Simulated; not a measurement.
**TlBiTe2: relaxation and properties**

Aim: for TlBiTe2, find the equilibrium cell and repeat the electronic structure at other levels of theory.

The COD entry's cell or inner coordinates are ideal or old and differ from later refinements, so a difference from it is no clean test against experiment.

Method: DFT PBE, scalar-relativistic, plane waves, PAW.

**The experiment to reproduce.**

From a printed reference work, data compilation, for a bulk crystal of TlBiTe2: lattice constant a 4.526 Å; lattice constant c 23.116 Å.

The results are compared with them further down.

## 1. Starting point

It takes space group R-3m (No. 166, trigonal). The conventional cell has a = 4.527 Å, b = 4.527 Å, c = 23.118 Å, α = 90.00°, β = 90.00°, γ = 120.00°. Tl (site symmetry -3m) is surrounded by 6 Te at 3.25 Å. Bi (site symmetry -3m) is surrounded by 6 Te at 3.25 Å. Te (site symmetry 3m) is surrounded by 3 Bi at 3.25 Å and 3 Tl at 3.25 Å.

Coordinates:

```cif
data_structure
_symmetry_space_group_name_H-M 'P 1'
_symmetry_Int_Tables_number 1
_cell_length_a 8.1370
_cell_length_b 8.1370
_cell_length_c 8.1370
_cell_angle_alpha 32.300
_cell_angle_beta 32.300
_cell_angle_gamma 32.300
_cell_volume 136.74
loop_
_atom_site_label
_atom_site_type_symbol
_atom_site_fract_x
_atom_site_fract_y
_atom_site_fract_z
_atom_site_occupancy
Tl1 Tl 0.00000 0.00000 0.00000 1
Bi1 Bi 0.50000 0.50000 0.50000 1
Te1 Te 0.75000 0.75000 0.75000 1
Te2 Te 0.25000 0.25000 0.25000 1
```

Source of the structure: the Crystallography Open Database.

## 2. Probe: one point at the start

Input file input.yaml:

```yaml
crystal:
  lattice:
    - [2.2633308437, 1.3067346719, 7.7058774315]
    - [-2.2633308437, 1.3067346719, 7.7058774315]
    - [0.0, -2.6134693437, 7.7058774315]
  atoms:
    - { symbol: Tl, position: [0.0, 0.0, 0.0] }
    - { symbol: Bi, position: [0.5, 0.5, 0.5] }
    - { symbol: Te, position: [0.75, 0.75, 0.75] }
    - { symbol: Te, position: [0.25, 0.25, 0.25] }
basis:
  ecutwfc: 420
kpoints:
  mp_grid: { grid: [6, 6, 6] }
hamiltonian:
  xc: pbe
scf:
  occupations: { method: gaussian, width: 0.1 }
output:
  forces: true
  stress: true
  eigenvalues: true
```

Run with:

```sh
$ dft run input.yaml --threads 4 --pin off --max-ram 10240MiB --backend cpu --events-out ev --progress --plain --runs-dir out
```

The program printed, shortened:

```text
Warning: RAYON_NUM_THREADS=4 ignored (pool sized by the plan → 4); use --threads N
[...]
Pseudopotentials: kind: paw
Pseudopotential: Tl, paw, valence charge 13, recommended cutoff 420 eV (normal), Tl.paw
Pseudopotential: Bi, paw, valence charge 15, recommended cutoff 420 eV (normal), Bi.paw
Pseudopotential: Te, paw, valence charge 16, recommended cutoff 420 eV (normal), Te.paw
Functional definition: PBE
[...]
Crystal: 4 atoms, lattice volume = 136.744 Å³
Basis set: ecut = 420 eV, 2671 PW (Γ), FFT grids on a1−a3, a2−a3, a3, exchange–correlation on 64×64×120 points (8 copies of the dense FFT grid, shifted against one another)
Bands: 36, of which v1, the nominal top of the filled ones, is band 30 counted from 1 (29 counted from 0)
[...]
SCF converged after 7 iterations
Free energy (F): -37801.682335 eV
[...]
E sigma→0 (E₀):  -37801.682124 eV
Entropy (-TS):   -0.000423 eV (-0.106 meV/atom)
Fermi energy:    8.950460 eV
[...]
--- Forces (eV/Å), atoms counted from 1 ---
  atom   1  Tl     0.00000000     0.00000000    -0.00000000
  atom   2  Bi    -0.00000000    -0.00000000    -0.00000000
  atom   3  Te    -0.00000000     0.00000000     0.83660850
  atom   4  Te     0.00000000    -0.00000000    -0.83660850
[...]
--- Stress (GPa, compression-positive) ---
        1.030502       0.000000       0.000000
        0.000000       1.030502      -0.000000
        0.000000      -0.000000       0.119584
  P = ⅓ Tr σ = 0.7269 GPa (7.269 kbar)
--- Band table (eV; the first three rows and the last of 32) ---
[...]
```

It took 2.9 s on 4 threads of Arm Neoverse V1, shared host; peak memory 0.53 GiB.

The probe gives pressure 0.7 GPa, largest force 0.84 eV/Å, gap on this mesh 0.20 eV. With stress or forces this large, a rough relaxation on a coarse mesh goes ahead of the careful one.

## 3. Rough relaxation on the coarse mesh

Changes to input.yaml since step 2:

```diff
@@ -22 +22,6 @@
   eigenvalues: true
+relax:
+  adjacent_minimum: "off"
+  f_tol: 0.05
+  max_steps: 80
+  cell: { stress_tol: 0.5 }
```

Run with:

```sh
$ dft run input.yaml --threads 4 --pin off --max-ram 10240MiB --backend cpu --events-out ev --progress --plain --runs-dir out
```

The program printed:

```text
Warning: RAYON_NUM_THREADS=4 ignored (pool sized by the plan → 4); use --threads N
basis.fft_grid_basis auto: the FFT boxes are laid along the combinations [[1, 0, -1], [0, 1, -1], [0, 0, 1]] of the cell's own vectors, 4.527, 4.527 and 8.137 Å long. The dense box has 32×32×60 points. Along the cell's own vectors, as sized, it would have 60×60×60, 3.52 times as many. Of the 12 symmetry operations that the crystal satisfies within crystal.symmetry.tolerance (time reversal apart; of a slab, those that keep its plane) the dense box along the cell's own vectors carries 12, and the one as laid loses 8 of those. basis.fft_grid_basis: typed keeps the cell's own vectors: state it where this run's energies or levels are differenced outside the engine with another run's, or held beside a run that keeps those vectors.
Engine: dft, aarch64-unknown-linux-gnu
[... 5 set-up lines as earlier in the session ...]
  parameter kappa = 0.804
  parameter beta = 0.06672455060314922
  exchange = pbe_x(kappa = kappa, mu = beta*pi^2/3)
  correlation = pbe_c(beta = beta)
Crystal: 4 atoms, lattice volume = 136.744 Å³
Basis set: ecut = 420 eV, 2671 PW (Γ), FFT grids on a1−a3, a2−a3, a3, exchange–correlation on 64×64×120 points (8 copies of the dense FFT grid, shifted against one another)
Bands: 36, of which v1, the nominal top of the filled ones, is band 30 counted from 1 (29 counted from 0)
Symmetry: 12 space group operations
Space group: R-3m (ITA 166), of the structure as read, at distance tolerance 5.2e-5 Å
k-points: 32 of 216
Non-local potential: Tl, projectors of the file, l = 0: 2, l = 1: 2, l = 2: 2, l = 3: 1
Non-local potential: Bi, projectors of the file, l = 0: 2, l = 1: 2, l = 2: 2, l = 3: 2
Non-local potential: Te, projectors of the file, l = 0: 2, l = 1: 2, l = 2: 2, l = 3: 2
PAW form: soft (Blöchl's): semilocal exchange-correlation on the pseudo side does not see the compensation charge
PAW one-centre angular grid: Tl, 590 points (default); XC on 64 Gauss nodes
PAW one-centre angular grid: Bi, 590 points (default); XC on 64 Gauss nodes
PAW one-centre angular grid: Te, 590 points (default); XC on 64 Gauss nodes
Initial density: superposition of atomic densities (neutral atoms: chi_scale 0, normalization atom), corrected by the library's trained network
Initial wavefunctions: pseudopotential atomic-orbital guess
Functional: x = pbe(κ = 0.804, μ = 0.2195149727645171), c = pbe(β = 0.06672455060314922)
SCF iter   1: F=—  HF=-37801.685265 eV  |F-HF|=—  |Δ(HF+E_count)|=         —  Δρ=8.51e-4  dr2=9.13e-4  ethr=1.77e-3  ⟨swp⟩=7.7  Hψ=5057  notcnv=0
preconditioner: auto → Resta (q_TF=auto, 2.378 Å⁻¹)  ε∞=4.0  [insulator: Δε(μ)=0.200 eV  Ē_g=10.080 eV  σ=0.100 eV  W_gap=0.83  n_scr=28 (ndim 8)  ℏωp=17.4 eV  f_vac=0.018  D(μ)=0.08/eV (n_scr^D=0)  ε∞_Penn≈4.0]
SCF iter   2: F=—  HF=-37801.682203 eV  |F-HF|=—  |Δ(HF+E_count)|=   3.06e-3  Δρ=4.71e-4  dr2=3.12e-4  ethr=1.52e-6  ⟨swp⟩=3.1  Hψ=2877  notcnv=0
SCF iter   3: F=—  HF=-37801.682272 eV  |F-HF|=—  |Δ(HF+E_count)|=   6.80e-5  Δρ=2.19e-4  dr2=6.32e-5  ethr=5.21e-7  ⟨swp⟩=2.2  Hψ=1819  notcnv=0
SCF iter   4: F=—  HF=-37801.682333 eV  |F-HF|=—  |Δ(HF+E_count)|=   6.20e-5  Δρ=5.84e-5  dr2=4.13e-6  ethr=1.05e-7  ⟨swp⟩=2.3  Hψ=1977  notcnv=0
SCF iter   5: F=—  HF=-37801.682335 eV  |F-HF|=—  |Δ(HF+E_count)|=   1.75e-6  Δρ=1.99e-5  dr2=9.52e-7  ethr=6.88e-9  ⟨swp⟩=2.0  Hψ=2061  notcnv=0
SCF iter   6: F=—  HF=-37801.682335 eV  |F-HF|=—  |Δ(HF+E_count)|=   2.00e-7  Δρ=4.35e-6  dr2=1.19e-7  ethr=1.59e-9  ⟨swp⟩=2.0  Hψ=2060  notcnv=0
SCF iter   7: F=-37801.682335 eV  HF=-37801.682335 eV  |F-HF|=3.31e-9  |Δ(HF+E_count)|=   3.43e-8  Δρ=2.64e-6  dr2=9.24e-9  ethr=1.67e-10  ⟨swp⟩=9.5  Hψ=5294  notcnv=0
SCF 1 converged in 7 iterations: F = -37801.682335 eV  dr2 = 9.24e-9
relax step   1: F+E_penalty+E_count = -37801.68233546 eV  Δ(F+E_penalty+E_count) = +0.000e0 eV  max|allowed force component| = 8.366e-1 eV/Å  Δτ_max = 0.0000 Å  P = +0.727 GPa  Ω = 136.744 Å³  (7 SCF iters, dr2 threshold 1.00e-7 eV, accepted)
Crystal: 4 atoms, lattice volume = 139.153 Å³
Basis set: ecut = 420 eV, 2761 PW (Γ), FFT grids on a1−a3, a2−a3, a3, exchange–correlation on 64×64×120 points (8 copies of the dense FFT grid, shifted against one another)
Initial density: handed on by an earlier stage of this run
Initial wavefunctions: those handed on with the density
iter 1 solved again at ethr=4.55e-5 eV; its pass at ethr=3.10e-3 eV (dr2=2.73e-2 eV) is discarded
SCF iter   1: F=—  HF=-37801.850282 eV  |F-HF|=—  |Δ(HF+E_count)|=         —  Δρ=4.09e-3  dr2=2.76e-2  ethr=4.55e-5  ⟨swp⟩=1.4  Hψ=6543  notcnv=0
preconditioner: auto → Resta (q_TF=auto, 2.371 Å⁻¹)  ε∞=3.9  [insulator: Δε(μ)=0.319 eV  Ē_g=10.091 eV  σ=0.100 eV  W_gap=0.97  n_scr=28 (ndim 8)  ℏωp=17.2 eV  f_vac=0.028  D(μ)=0.02/eV (n_scr^D=0)  ε∞_Penn≈3.9]
SCF iter   2: F=—  HF=-37801.844082 eV  |F-HF|=—  |Δ(HF+E_count)|=   6.20e-3  Δρ=2.10e-3  dr2=6.98e-3  ethr=4.55e-5  ⟨swp⟩=2.1  Hψ=2085  notcnv=0
SCF iter   3: F=—  HF=-37801.842645 eV  |F-HF|=—  |Δ(HF+E_count)|=   1.44e-3  Δρ=3.00e-4  dr2=1.31e-4  ethr=1.16e-5  ⟨swp⟩=2.7  Hψ=1775  notcnv=0
SCF iter   4: F=—  HF=-37801.842695 eV  |F-HF|=—  |Δ(HF+E_count)|=   4.94e-5  Δρ=9.78e-5  dr2=1.49e-5  ethr=2.18e-7  ⟨swp⟩=2.1  Hψ=1993  notcnv=0
SCF iter   5: F=—  HF=-37801.842702 eV  |F-HF|=—  |Δ(HF+E_count)|=   7.42e-6  Δρ=2.57e-5  dr2=2.20e-6  ethr=2.49e-8  ⟨swp⟩=2.0  Hψ=1539  notcnv=0
SCF iter   6: F=-37801.842703 eV  HF=-37801.842703 eV  |F-HF|=7.40e-8  |Δ(HF+E_count)|=   5.19e-7  Δρ=7.41e-6  dr2=9.04e-8  ethr=6.67e-10  ⟨swp⟩=7.3  Hψ=5414  notcnv=0
SCF 2 converged in 6 iterations: F = -37801.842703 eV  dr2 = 9.04e-8
relax step   2: F+E_penalty+E_count = -37801.84270273 eV  Δ(F+E_penalty+E_count) = -1.604e-1 eV  max|allowed force component| = 1.105e-1 eV/Å  Δτ_max = 0.1950 Å  P = +1.433 GPa  Ω = 139.153 Å³  energy of the carried Pulay correction = -4.320e-4 eV  (6 SCF iters, dr2 threshold 4.00e-7 eV, accepted)
Crystal: 4 atoms, lattice volume = 143.181 Å³
Basis set: ecut = 420 eV, 2811 PW (Γ), FFT grids on a1−a3, a2−a3, a3, exchange–correlation on 64×64×120 points (8 copies of the dense FFT grid, shifted against one another)
iter 1 solved again at ethr=8.07e-6 eV; its pass at ethr=3.10e-3 eV (dr2=4.84e-3 eV) is discarded
SCF iter   1: F=—  HF=-37801.867981 eV  |F-HF|=—  |Δ(HF+E_count)|=         —  Δρ=6.74e-4  dr2=4.87e-3  ethr=8.07e-6  ⟨swp⟩=2.2  Hψ=6482  notcnv=0
preconditioner: auto → Resta (q_TF=auto, 2.360 Å⁻¹)  ε∞=3.9  [insulator: Δε(μ)=0.374 eV  Ē_g=9.991 eV  σ=0.100 eV  W_gap=0.99  n_scr=28 (ndim 8)  ℏωp=17.0 eV  f_vac=0.033  D(μ)=0.01/eV (n_scr^D=0)  ε∞_Penn≈3.9]
SCF iter   2: F=—  HF=-37801.867052 eV  |F-HF|=—  |Δ(HF+E_count)|=   9.29e-4  Δρ=3.62e-4  dr2=6.34e-4  ethr=8.07e-6  ⟨swp⟩=2.0  Hψ=1278  notcnv=0
SCF iter   3: F=—  HF=-37801.866929 eV  |F-HF|=—  |Δ(HF+E_count)|=   1.23e-4  Δρ=1.40e-4  dr2=6.17e-5  ethr=1.06e-6  ⟨swp⟩=2.0  Hψ=1335  notcnv=0
SCF iter   4: F=—  HF=-37801.866935 eV  |F-HF|=—  |Δ(HF+E_count)|=   6.35e-6  Δρ=4.99e-5  dr2=7.20e-6  ethr=1.03e-7  ⟨swp⟩=2.0  Hψ=1637  notcnv=0
SCF iter   5: F=-37801.866939 eV  HF=-37801.866938 eV  |F-HF|=2.85e-7  |Δ(HF+E_count)|=   3.17e-6  Δρ=1.26e-5  dr2=3.38e-7  ethr=6.67e-10  ⟨swp⟩=6.2  Hψ=6476  notcnv=0
SCF 3 converged in 5 iterations: F = -37801.866939 eV  dr2 = 3.38e-7
relax step   3: F+E_penalty+E_count = -37801.86693872 eV  Δ(F+E_penalty+E_count) = -2.424e-2 eV  max|allowed force component| = 1.220e-2 eV/Å  Δτ_max = 0.0013 Å  P = +0.309 GPa  Ω = 143.181 Å³  energy of the carried Pulay correction = -1.135e-3 eV  (5 SCF iters, dr2 threshold 4.00e-7 eV, accepted)
Crystal: 4 atoms, lattice volume = 144.977 Å³
Basis set: ecut = 420 eV, 2829 PW (Γ), FFT grids on a1−a3, a2−a3, a3, exchange–correlation on 64×64×120 points (8 copies of the dense FFT grid, shifted against one another)
iter 1 solved again at ethr=3.13e-6 eV; its pass at ethr=3.10e-3 eV (dr2=1.88e-3 eV) is discarded
SCF iter   1: F=—  HF=-37801.871197 eV  |F-HF|=—  |Δ(HF+E_count)|=         —  Δρ=5.23e-4  dr2=1.88e-3  ethr=3.13e-6  ⟨swp⟩=2.1  Hψ=6493  notcnv=0
preconditioner: auto → Resta (q_TF=auto, 2.355 Å⁻¹)  ε∞=3.9  [insulator: Δε(μ)=0.433 eV  Ē_g=9.965 eV  σ=0.100 eV  W_gap=1.00  n_scr=28 (ndim 8)  ℏωp=16.9 eV  f_vac=0.035  D(μ)=0.00/eV (n_scr^D=0)  ε∞_Penn≈3.9]
SCF iter   2: F=—  HF=-37801.870833 eV  |F-HF|=—  |Δ(HF+E_count)|=   3.64e-4  Δρ=2.68e-4  dr2=2.82e-4  ethr=3.13e-6  ⟨swp⟩=2.0  Hψ=1251  notcnv=0
SCF iter   3: F=—  HF=-37801.870787 eV  |F-HF|=—  |Δ(HF+E_count)|=   4.60e-5  Δρ=8.16e-5  dr2=1.97e-5  ethr=4.71e-7  ⟨swp⟩=2.0  Hψ=1328  notcnv=0
SCF iter   4: F=—  HF=-37801.870789 eV  |F-HF|=—  |Δ(HF+E_count)|=   2.47e-6  Δρ=2.76e-5  dr2=2.24e-6  ethr=3.28e-8  ⟨swp⟩=2.0  Hψ=1563  notcnv=0
SCF iter   5: F=-37801.870790 eV  HF=-37801.870790 eV  |F-HF|=6.73e-8  |Δ(HF+E_count)|=   1.17e-6  Δρ=8.41e-6  dr2=1.56e-7  ethr=6.67e-10  ⟨swp⟩=8.2  Hψ=5671  notcnv=0
SCF 4 converged in 5 iterations: F = -37801.870790 eV  dr2 = 1.56e-7
relax step   4: F+E_penalty+E_count = -37801.87079044 eV  Δ(F+E_penalty+E_count) = -3.852e-3 eV  max|allowed force component| = 4.941e-3 eV/Å  Δτ_max = 0.0144 Å  P = -0.008 GPa  Ω = 144.977 Å³  energy of the carried Pulay correction = -1.440e-3 eV  (5 SCF iters, dr2 threshold 4.00e-7 eV, accepted)
Initial wavefunctions: pseudopotential atomic-orbital guess (no wavefunctions were taken with the density)
iter 1 solved again at ethr=1.73e-7 eV; its pass at ethr=3.10e-3 eV (dr2=1.04e-4 eV) is discarded
SCF iter   1: F=—  HF=-37801.868655 eV  |F-HF|=—  |Δ(HF+E_count)|=         —  Δρ=3.18e-4  dr2=4.95e-6  ethr=1.73e-7  ⟨swp⟩=4.1  Hψ=8347  notcnv=0
preconditioner: auto → Resta (q_TF=auto, 2.355 Å⁻¹)  ε∞=3.9  [insulator: Δε(μ)=0.438 eV  Ē_g=9.973 eV  σ=0.100 eV  W_gap=1.00  n_scr=28 (ndim 8)  ℏωp=16.9 eV  f_vac=0.035  D(μ)=0.00/eV (n_scr^D=0)  ε∞_Penn≈3.9]
SCF iter   2: F=—  HF=-37801.871269 eV  |F-HF|=—  |Δ(HF+E_count)|=   2.61e-3  Δρ=1.60e-4  dr2=1.11e-6  ethr=8.25e-9  ⟨swp⟩=2.2  Hψ=2013  notcnv=0
SCF iter   3: F=—  HF=-37801.872140 eV  |F-HF|=—  |Δ(HF+E_count)|=   8.71e-4  Δρ=2.62e-5  dr2=7.89e-8  ethr=1.85e-9  ⟨swp⟩=2.1  Hψ=1666  notcnv=0
SCF iter   4: F=—  HF=-37801.872163 eV  |F-HF|=—  |Δ(HF+E_count)|=   2.28e-5  Δρ=2.63e-6  dr2=1.30e-8  ethr=1.32e-10  ⟨swp⟩=2.1  Hψ=1491  notcnv=0
SCF iter   5: F=-37801.872163 eV  HF=-37801.872163 eV  |F-HF|=6.65e-9  |Δ(HF+E_count)|=   8.86e-8  Δρ=9.37e-7  dr2=2.37e-9  ethr=6.67e-12  ⟨swp⟩=6.9  Hψ=5360  notcnv=0
SCF 5 converged in 5 iterations: F = -37801.872163 eV  dr2 = 2.37e-9
relax step   5: F+E_penalty+E_count = -37801.87216298 eV  Δ(F+E_penalty+E_count) = -1.373e-3 eV  max|allowed force component| = 5.031e-3 eV/Å  Δτ_max = 0.0000 Å  P = -0.012 GPa  Ω = 144.977 Å³  stress off target by 9.41e-2 GPa  SCF on the basis re-selected at this cell (its energy is not comparable with the rows above)  (5 SCF iters)
basis re-selected at this cell: Δ(F+E_penalty+E_count) = -1.373e-3 eV, ΔP = -0.004 GPa vs the last step (what re-selecting the basis moved, of the pressure what is left beyond the Pulay correction that the steps carried, after the strain that the cell walked since its last selection, with what the two solves' SCF thresholds leave and, on support functions, any second-order correction that the steps lacked; it is no measure of the basis error at this ecutwfc). This SCF's stress stands 9.41e-2 GPa from its target on what of the cell is left free (relax.cell.stress_tol is 5.00e-1 GPa) and its largest allowed force component is 5.03e-3 eV/Å (relax.f_tol is 5.00e-2 eV/Å): within both
SCF converged after 5 iterations
Free energy (F): -37801.872163 eV
Harris-Foulkes:  -37801.872163 eV  (|F-HF|=6.65e-9)
Internal energy: -37801.872155 eV  (E = F + TS)
E sigma→0 (E₀):  -37801.872159 eV
Entropy (-TS):   -0.000008 eV (-0.002 meV/atom)
Fermi energy:    7.943189 eV
--- Per-component energies (eV) ---
  E_band       = -694.464567
  E_kinetic    = 992.819074
  E_local      = -5387.396486  (includes V_loc(G=0)·N_el)
  E_nonlocal   = 258.581256
  E_hartree    = 2626.191366
  E_xc         = -630.580005
  E_vxc        = -494.102795  (∫ρ·V_xc dr)
  E_paw        = -30150.384292  (= ΣΔE_a)
  E_vpaw       = -1316.749393  (= ΣTr[D̂ρ^β])
  E_aug_tail   = -0.000764  (compensation charges beyond the density's cutoff)
  E_ewald      = -5511.102303
  E_smearing   = -0.000008  (= −TS)
  E_closure    = 0.000000  (closes the sum)
  Σ components = -37801.872163   (vs F -37801.872163, Δ=0.00e0)
--- Forces (eV/Å), atoms counted from 1 ---
  atom   1  Tl     0.00000000     0.00000000     0.00000000
  atom   2  Bi     0.00000000     0.00000000     0.00000000
  atom   3  Te    -0.00000000     0.00000000     0.00503055
  atom   4  Te     0.00000000    -0.00000000    -0.00503055
  max |Σ_I F_I| component: 1.74e-29 eV/Å
--- Stress (GPa, compression-positive) ---
       -0.065796       0.000000       0.000000
        0.000000      -0.065796       0.000000
        0.000000       0.000000       0.094098
  P = ⅓ Tr σ = -0.0125 GPa (-0.125 kbar)
--- Band table (eV; the first three rows and the last of 32) ---
  k-point 0: bands = ["-28.4457", "-28.4457", "-28.4457", "-28.4457", "-28.4400", "-28.4400", "-28.4393", "-28.4393", "-28.4360", "-28.4358", "-15.2597", "-15.2597", "-15.2557", "-15.2527", "-15.2527", "-4.7539", "-3.1141", "-3.1141", "-3.0830", "-3.0759", "-3.0759", "-2.7671", "-1.0465", "2.6444", "6.1170", "6.1170", "6.2435", "6.8940", "6.8940", "7.7103", "8.1482", "8.9723", "8.9723", "12.1538", "12.3664", "12.3664"]
  k-point 1: bands = ["-28.4457", "-28.4456", "-28.4456", "-28.4455", "-28.4400", "-28.4400", "-28.4394", "-28.4393", "-28.4359", "-28.4358", "-15.2609", "-15.2580", "-15.2547", "-15.2536", "-15.2527", "-4.5492", "-3.1914", "-3.1055", "-3.0906", "-3.0760", "-3.0754", "-2.5928", "-1.1581", "2.3957", "5.1769", "5.7101", "6.0826", "6.7984", "6.8483", "7.0436", "9.1873", "9.4714", "9.7313", "11.5086", "11.8895", "12.0780"]
  k-point 2: bands = ["-28.4457", "-28.4456", "-28.4453", "-28.4452", "-28.4399", "-28.4399", "-28.4396", "-28.4393", "-28.4357", "-28.4356", "-15.2641", "-15.2556", "-15.2556", "-15.2517", "-15.2516", "-3.9886", "-3.2652", "-3.0993", "-3.0969", "-3.0657", "-3.0620", "-2.3748", "-1.6219", "2.2882", "3.9336", "5.1741", "5.7935", "6.2247", "6.5340", "6.6890", "9.6070", "10.0643", "10.1973", "11.5149", "11.8363", "12.4439"]
  k-point 31: bands = ["-28.4457", "-28.4457", "-28.4457", "-28.4457", "-28.4399", "-28.4399", "-28.4393", "-28.4393", "-28.4360", "-28.4359", "-15.2597", "-15.2597", "-15.2557", "-15.2527", "-15.2527", "-4.7020", "-3.1198", "-3.1141", "-3.1141", "-3.0759", "-3.0759", "-2.9753", "-0.6458", "2.2871", "6.1432", "6.1432", "6.4522", "6.7944", "6.7944", "7.2552", "9.0704", "9.2782", "9.2782", "10.9412", "11.6649", "11.6649"]
--- Relaxed structure (4 steps of the walk, 4 accepted, 1 SCFs on fresh bases) ---
  F+E_penalty+E_count = -37801.87216298 eV   max|allowed force component| = 5.031e-3 eV/Å   (the final SCF, on the basis selected at the relaxed cell)
  cell:  # Å, volume = 144.9774 Å³
    - [2.2982942886883877, 1.326920826268356, 7.923161433672938]
    - [-2.2982942886883877, 1.326920826268356, 7.923161433672938]
    - [9.482647696165351e-35, -2.6538416524853035, 7.923161433681547]
  atoms:
    - { symbol: Tl, position: [8.676381705259426e-19, 8.676381705259424e-19, 8.676381705376742e-19] }
    - { symbol: Bi, position: [0.5, 0.5, 0.4999999999999999] }
    - { symbol: Te, position: [0.759111249341308, 0.759111249341308, 0.7591112493413079] }
    - { symbol: Te, position: [0.24088875065869195, 0.24088875065869195, 0.24088875065869192] }
```

Run time: 15 s. Hardware: 4 threads of Arm Neoverse V1, shared host; peak memory 0.57 GiB.

Relaxation path:

```
step  energy from step 1 (eV/cell)  largest force component (eV/Å)  pressure (GPa)  volume (Å³)
   1                        0.0000                          0.8366            0.73       136.74
   2                       -0.1604                          0.1105            1.43       139.15
   3                       -0.1846                          0.0122            0.31       143.18
   4                       -0.1885                          0.0049           -0.01       144.98
   5                       -0.1898                          0.0050           -0.01       144.98
```

Step 1 is the start. Step 5 repeats the geometry before it on a plane-wave basis chosen anew for that cell, so its energy need not be comparable with the rows above.

Lengths and angles in the start's conventional setting:

|  | before | after | change |
| --- | --- | --- | --- |
| a (Å) | 4.527 | 4.597 | +1.5 % |
| b (Å) | 4.527 | 4.597 | +1.5 % |
| c (Å) | 23.118 | 23.769 | +2.8 % |
| volume (Å³/atom) | 34.19 | 36.24 | +6.0 % |
| shortest distance (Å) | 3.247 | 3.187 | -1.8 % |
| space group (0.01 Å) | R-3m | R-3m | same |

The run keeps the 12 symmetry operations of the start, so it could not have lowered the symmetry.

[end of part 1 of 3]
